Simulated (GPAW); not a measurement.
# Ni (Fm-3m) in GPAW: equation of state with r2SCAN

Aim: the equation of state of Ni with r2SCAN.

Everything below comes from runs of GPAW 26.7.0. Logs are shortened: lines on timing, memory, paths and dates and some standing lists are left out, and cuts for length are marked. The log counts tension as positive stress, the text compression.

## (1) Starting point

The structure is cubic, space group Fm-3m (No. 225). Conventional cell: a = 3.475 Å, b = 3.475 Å, c = 3.475 Å, α = 90.00°, β = 90.00°, γ = 90.00°. Around Ni (site symmetry m-3m) lie 12 Ni at 2.46 Å.

## (2) Equation of state, r2SCAN, collinear spin, ferromagnetic start

The input, run.py:

```python
from ase import Atoms
from ase.eos import EquationOfState
from ase.io import Trajectory
from ase.units import GPa
from gpaw import GPAW, PW

atoms = Atoms(['Ni'],
              cell=[[0.0, 1.737572933, 1.737572933],
                    [1.737572933, 0.0, 1.737572933],
                    [1.737572933, 1.737572933, 0.0]],
              scaled_positions=[[0.0, 0.0, 0.0]],
              pbc=True)
atoms.set_initial_magnetic_moments([1.0])

traj = Trajectory('eos.traj', 'w')
volumes, energies = [], []
for x in [0.94, 0.96, 0.98, 1.0, 1.02, 1.04, 1.06]:
    a = atoms.copy()
    a.set_cell(atoms.cell * x**(1 / 3), scale_atoms=True)
    calc = GPAW(mode=PW(600),
                xc='MGGA_X_R2SCAN+MGGA_C_R2SCAN',
                kpts={'size': (13, 13, 13), 'gamma': True},
                occupations={'name': 'fermi-dirac', 'width': 0.05},
                nbands=17,
                convergence={'density': 1e-05, 'energy': 1e-05},
                maxiter=150,
                txt=f'eos-{x:.2f}.txt')
    a.calc = calc
    energies.append(a.get_potential_energy(force_consistent=True))
    volumes.append(a.get_volume())
    p = -a.get_stress()[:3].mean() / GPa
    calc.write(f'eos-{x:.2f}.gpw')
    traj.write(a)
    print(f'{x:.2f} {volumes[-1]:10.4f} A^3 {energies[-1]:14.6f} eV {p:9.3f} GPa', flush=True)

v0, e0, B = EquationOfState(volumes, energies, eos='birchmurnaghan').fit()
print(f'V0 = {v0:.4f} A^3, E0 = {e0:.6f} eV, B0 = {B / GPa:.2f} GPa')
```

Potentials or basis: GPAW PAW data sets (gpaw-data 1.2.1), pw.

Command:

```
$ OMP_NUM_THREADS=1 python run.py
```

The log of the run:

```text
__  _  _
 | _ |_)|_||  |
 |__||  | ||/\| - 26.7.0

Input parameters:
  mode=PW(ecut=600.0),
  convergence={'density': 1e-05, 'energy': 1e-05},
  kpts=MonkhorstPack(size=(13, 13, 13), gamma=True),
  maxiter=150,
  nbands=17,
  occupations=Occupations(name='fermi-dirac', width=0.05),
  xc=XC(name='MGGA_X_R2SCAN+MGGA_C_R2SCAN')

Diagonalizing LCAO Hamiltonian
Converting LCAO to pw mode

       Ni

Atoms  # Å, Bohr magnetons
|   | symbol |        x |        y |        z |    initial magnetic moments |
|---|--------|----------|----------|----------|-----------------------------|
| 0 |     Ni | 0.000000 | 0.000000 | 0.000000 | ( 0.0000,  0.0000,  1.0000) |

Unit cell  # Å
| periodic |        x |        y |        z |  lengths |    angles |
|----------|----------|----------|----------|----------|-----------|
|      yes | 0.000000 | 1.702102 | 1.702102 | 2.407136 | 60.000000 |
|      yes | 1.702102 | 0.000000 | 1.702102 | 2.407136 | 60.000000 |
|      yes | 1.702102 | 1.702102 | 0.000000 | 2.407136 | 60.000000 |

Number of symmetries: 48
Symmetry operations  # r_c * U_cc + t_c -> r_c
|    | kind |            matrix            |
|----|------|------------------------------|
|  0 |  σ   |  1, 0, 0,  1, 0,-1,  1,-1, 0 |
|  1 |  C2  |  1, 0, 0,  1,-1, 0,  1, 0,-1 |
|  2 |  E   |  1, 0, 0,  0, 1, 0,  0, 0, 1 |
|  3 |  σ   |  1, 0, 0,  0, 0, 1,  0, 1, 0 |
|  4 |  C4  |  1, 0,-1,  1, 0, 0,  1,-1, 0 |
|  5 |  S6  |  1, 0,-1,  1,-1, 0,  1, 0, 0 |
|  6 |  σ   |  1, 0,-1,  0, 1,-1,  0, 0,-1 |
|  7 |  C3  |  1, 0,-1,  0, 0,-1,  0, 1,-1 |
|  8 |  S6  |  1,-1, 0,  1, 0, 0,  1, 0,-1 |
|  9 |  C4  |  1,-1, 0,  1, 0,-1,  1, 0, 0 |
| 10 |  C3  |  1,-1, 0,  0,-1, 1,  0,-1, 0 |
| 11 |  σ   |  1,-1, 0,  0,-1, 0,  0,-1, 1 |
| 12 |  σ   |  0, 1, 0,  1, 0, 0,  0, 0, 1 |
| 13 |  C4  |  0, 1, 0,  0, 1,-1, -1, 1, 0 |
| 14 |  C3  |  0, 1, 0,  0, 0, 1,  1, 0, 0 |
| 15 |  S6  |  0, 1, 0, -1, 1, 0,  0, 1,-1 |
| 16 |  C2  |  0, 1,-1,  1, 0,-1,  0, 0,-1 |
| 17 |  σ   |  0, 1,-1,  0, 1, 0, -1, 1, 0 |
| 18 |  S4  |  0, 1,-1,  0, 0,-1,  1, 0,-1 |
| 19 |  C4  |  0, 1,-1, -1, 1, 0,  0, 1, 0 |
| 20 |  C3  |  0, 0, 1,  1, 0, 0,  0, 1, 0 |
| 21 |  σ   |  0, 0, 1,  0, 1, 0,  1, 0, 0 |
| 22 |  S6  |  0, 0, 1,  0,-1, 1, -1, 0, 1 |
| 23 |  C4  |  0, 0, 1, -1, 0, 1,  0,-1, 1 |
| 24 |  S4  |  0, 0,-1,  1, 0,-1,  0, 1,-1 |
| 25 |  C3  |  0, 0,-1,  0, 1,-1,  1, 0,-1 |
| 26 |  C2  |  0, 0,-1,  0,-1, 0, -1, 0, 0 |
| 27 |  S6  |  0, 0,-1, -1, 0, 0,  0,-1, 0 |
| 28 |  S4  |  0,-1, 1,  1,-1, 0,  0,-1, 0 |
| 29 |  C4  |  0,-1, 1,  0, 0, 1, -1, 0, 1 |
| 30 |  C2  |  0,-1, 1,  0,-1, 0,  1,-1, 0 |
| 31 |  σ   |  0,-1, 1, -1, 0, 1,  0, 0, 1 |
| 32 |  C3  |  0,-1, 0,  1,-1, 0,  0,-1, 1 |
| 33 |  S6  |  0,-1, 0,  0, 0,-1, -1, 0, 0 |
| 34 |  S4  |  0,-1, 0,  0,-1, 1,  1,-1, 0 |
| 35 |  C2  |  0,-1, 0, -1, 0, 0,  0, 0,-1 |
| 36 |  C2  | -1, 1, 0,  0, 1, 0,  0, 1,-1 |
| 37 |  S6  | -1, 1, 0,  0, 1,-1,  0, 1, 0 |
| 38 |  S4  | -1, 1, 0, -1, 0, 1, -1, 0, 0 |
| 39 |  C3  | -1, 1, 0, -1, 0, 0, -1, 0, 1 |
| 40 |  S6  | -1, 0, 1,  0, 0, 1,  0,-1, 1 |
| 41 |  C2  | -1, 0, 1,  0,-1, 1,  0, 0, 1 |
| 42 |  C3  | -1, 0, 1, -1, 1, 0, -1, 0, 0 |
| 43 |  S4  | -1, 0, 1, -1, 0, 0, -1, 1, 0 |
| 44 |  C2  | -1, 0, 0,  0, 0,-1,  0,-1, 0 |
| 45 |  i   | -1, 0, 0,  0,-1, 0,  0, 0,-1 |
| 46 |  σ   | -1, 0, 0, -1, 1, 0, -1, 0, 1 |
| 47 |  C2  | -1, 0, 0, -1, 0, 1, -1, 1, 0 |

BZ-sampling:
  Number of BZ points: 2197
  Number of IBZ points: 84

  Monkhorst-Pack size: [13, 13, 13]
  Monkhorst-Pack shift: [0, 0, 0]

K-points  # in reciprocal-cell coordinates
|     |                                coordinates |     weight |
|-----|--------------------------------------------|------------|
|   0 | (  0.00000000,   0.00000000,   0.00000000) | 0.00045517 |
|   1 | (  0.07692308,   0.07692308,   0.00000000) | 0.00273100 |
|   2 | (  0.07692308,   0.07692308,   0.07692308) | 0.00364133 |
|   3 | (  0.15384615,   0.07692308,   0.07692308) | 0.00546199 |
|   4 | (  0.15384615,   0.15384615,   0.00000000) | 0.00273100 |
|   5 | (  0.15384615,   0.15384615,   0.07692308) | 0.01092399 |
|   6 | (  0.15384615,   0.15384615,   0.15384615) | 0.00364133 |
|   7 | (  0.23076923,   0.15384615,   0.07692308) | 0.01092399 |
|   8 | (  0.23076923,   0.15384615,   0.15384615) | 0.01092399 |
|   9 | (  0.23076923,   0.23076923,   0.00000000) | 0.00273100 |
| ... |                                            |            |
|  83 | (  0.46153846,   0.46153846,   0.46153846) | 0.00364133 |

Plane wave coefficients: 335
Cutoff: 600.0 eV

Spin-components: 2 (collinear spins)
Bands:           17
Projectors:      6
Spin-degeneracy: 1
Datatype:        complex128

Parallelization:
  kpt:    1
  domain: 1
  band:   1

Density:
  Valence electrons: 16.0
  Components: 2
  Grid points: [14 14 14]
  Charge: 0.0  # |e|

Potential:
  Grid points: [14 14 14]

species:
  Ni:
    name:    Nickel
    Z:       28.0
    valence: 16
    core:    12
    charge:  0.0  # [|e|]
    compensation charges:
      type: gauss
      rc: 0.36  # [Å]
      lmax: 2
    cutoffs:
      filter: 2.14  # [Å]
      core: 1.98  # [Å]
    projectors
    | kind |    occ | energy [eV] | rcut [Å] |
    |------|--------|-------------|----------|
    |   4s |  2.000 |      -5.642 |    1.164 |
    |   3p |  6.000 |     -71.394 |    1.207 |
    |   4p |  0.000 |      -1.226 |    1.207 |
    |   3d |  8.000 |      -8.875 |    1.138 |
    |    s |        |      21.570 |    1.164 |
    |    d |        |      18.337 |    1.138 |

    Using partial waves for Ni as LCAO basis

Reference energy: -41367.998447  # eV

eigensolver:
  PPCG
  Converge bands: occupied
  niter=2

density mixing:
  MSR1-Mixer
  Pratt-step length: 0.05
  Maximum mixing coefficient: 0.75
  Old densities: 10
  SVD Regularization: 0.005
  Good broyden scale: 1.0
  Trust region scale: 1.0
  Backstep threshold: 4.0
  History deletion threshold: 6.0
  Fourier metric: weight=20.0, sigma=0.015

occupation numbers:
  Fermi-Dirac:
    width: 0.0500  # eV

poisson solver:
  ecut: 4800.0  # eV

xc functional:
  name: MGGA_X_R2SCAN+MGGA_C_R2SCAN with 2 nearest neighbor stencil

convergence criteria:
- Maximum integral of absolute [dens]ity change: 1e-05 electrons / valence electron
- Maximum [total energy] change in last 3 cyles: 1e-05 eV / valence electron
- Maximum integral of absolute [eigenst]ate change: 4e-08 eV^2 / valence electron
maximum number of iterations: 150

SCF iterations
|iter     | |      energy | eigst |  dens |  magmom |
|---------|-|-------------|-------|-------|---------|
|iter:   1| |  -13.805595 | -0.06 |       |  +1.0009|
|iter:   2| |  -12.607660 | -1.83 | -1.63 |  +0.9896|
|iter:   3| |    2.257413 | +0.04 | -1.51 |  -1.9123|
|iter:   4| |  -12.370758 | -0.12 | -0.56 |  +0.5864|
|iter:   5| |  -12.744497 | -2.26 | -1.68 |  +0.7743|
|iter:   6| |  -12.765471 | -3.76 | -1.92 |  +0.7220|
|iter:   7| |  -12.745635 | -3.81 | -1.92 |  +0.7549|
|iter:   8| |  -12.761823 | -3.21 | -2.11 |  +0.6575|
|iter:   9| |  -12.761541 | -4.70 | -2.28 |  +0.6719|
|iter:  10| |  -12.763554 | -4.75 | -2.38 |  +0.6639|
|iter:  11| |  -12.764143 | -4.98 | -2.33 |  +0.6648|
|iter:  12| |  -12.764125 | -5.79 | -2.34 |  +0.6696|
|iter:  13| |  -12.763763 | -5.02 | -2.39 |  +0.6776|
|iter:  14| |  -12.764072 | -5.19 | -2.78 |  +0.6760|
|iter:  15| |  -12.763936 | -5.41 | -2.64 |  +0.6788|
|iter:  16| |  -12.764047c| -5.37 | -3.18 |  +0.6809|
|iter:  17| |  -12.764071c| -6.10 | -3.86 |  +0.6798|
|iter:  18| |  -12.764075c| -6.46 | -4.09 |  +0.6787|
|iter:  19| |  -12.764073c| -7.76c| -4.33 |  +0.6787|
|iter:  20| |  -12.764073c| -8.08c| -5.19c|  +0.6788|

Converged in 20 steps
Energy contributions relative to reference atoms: (reference = -41367.998447)

Energy contributions:
  Kinetic:          18.730873
  Coulomb:         -15.131417
  Zero:              0.062676
  External:          0.000000
  Xc:              -16.421439
  Entropy:          -0.009532
  Spinorbit:         0.000000
  ----------------------------
  Free energy:     -12.768839
  Extrapolated:    -12.764073

dipole moment: (-6.971387, -6.971387, -6.971387)  # |e|*Ang

Total magnetic moment: (0.000000, 0.000000, 0.678811)

Local magnetic moments
|        x |        y |        z |
|----------|----------|----------|
| 0.000000 | 0.000000 | 0.740903 |  # Ni   0

Fermi level: 9.941
Eigenvalues  # (at kpt = [0.000, 0.000, 0.000])
| band index |      eig [eV] | occ [0-1] |      eig [eV] | occ [0-1] |
|------------|---------------|-----------|---------------|-----------|
|          0 |       -56.788 |     1.000 |       -55.512 |     1.000 |
|          1 |       -56.788 |     1.000 |       -55.512 |     1.000 |
|          2 |       -56.788 |     1.000 |       -55.512 |     1.000 |
|          3 |        -0.441 |     1.000 |        -0.847 |     1.000 |
|          4 |         6.636 |     1.000 |         7.930 |     1.000 |
|          5 |         6.636 |     1.000 |         7.930 |     1.000 |
[... 9 lines left out ...]
|         15 |        42.763 |     0.000 |        42.869 |     0.000 |
|         16 |        46.326 |     0.000 |        46.291 |     0.000 |

No gap
No difference between direct/indirect transitions

Stress tensor  # eV/Ang^3
|         x |         y |         z |
|-----------|-----------|-----------|
| -0.128012 | -0.000000 |  0.000000 |
| -0.000000 | -0.128012 |  0.000000 |
|  0.000000 |  0.000000 | -0.128012 |

# Writing to eos-0.94.gpw (mode='')
```

It took 12 min on 1 thread of Arm Neoverse V2, shared host; peak memory 0.54 GiB.

What came out:

* Equilibrium volume: 10.70 Å³/atom (rough: see the caveat)
* Bulk modulus: 206 GPa (rough)

Energy against volume, from the lowest point:
```csv
volume (Å³/atom),energy (meV/atom)
9.862,49.18
10.072,26.38
10.282,11.14
10.492,2.60
10.702,0.00
10.912,2.58
11.122,10.01
```

Caveat: the stock nickel data set gives pressures a few GPa off other programs; the PAW data sets were made with another functional, which shifts forces and pressure a little.
